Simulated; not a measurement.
## LiPb: how the free axis answers a strain

LiPb, Pm-3m, a = 3.515 Å. The structure is a COD entry; whether it is the stable form wasn't checked. The program: PBEsol, PAW, 420 eV, Γ-centred 14×14×14 mesh on 2 atoms, Gaussian smearing 0.10 eV; no spin polarisation. Series: biaxial strain in the a-b plane, c and atoms relaxed; x is the strain in per cent. y is the change of c in per cent of 3.515 Å.

```
x (%) y (%)
 -4.5   6.17
 -3.0   2.90
 -1.5   1.08
  0.0   0.00
  1.5  -1.23
  3.0  -2.30
  4.5      ?
```

Fit y = c1 x + c2 x² to the other rows, say what c1 measures, and predict the missing y.

Least squares on the rows shown. y = −0.9296 x + 0.07780 x². With no stress along c, c1 = −2C12/C11 = -0.930. With a term in x³ added, the coefficient of x becomes -0.6406, 31 % less, which shows how far this figure hangs on the form. At x = 4.5 the fit asked for gives -2.61 %. The run gave -3.35 %, so the fit is 0.74 % too high, within twice the rms miss on the fitted rows (0.40 %): the form describes this series only roughly.

Spin–orbit coupling is left out, which can shift energies with elements as heavy as these.

Cost: 7 runs of about 4.2 core-minutes in all, on Arm Neoverse V1 (shared hosts).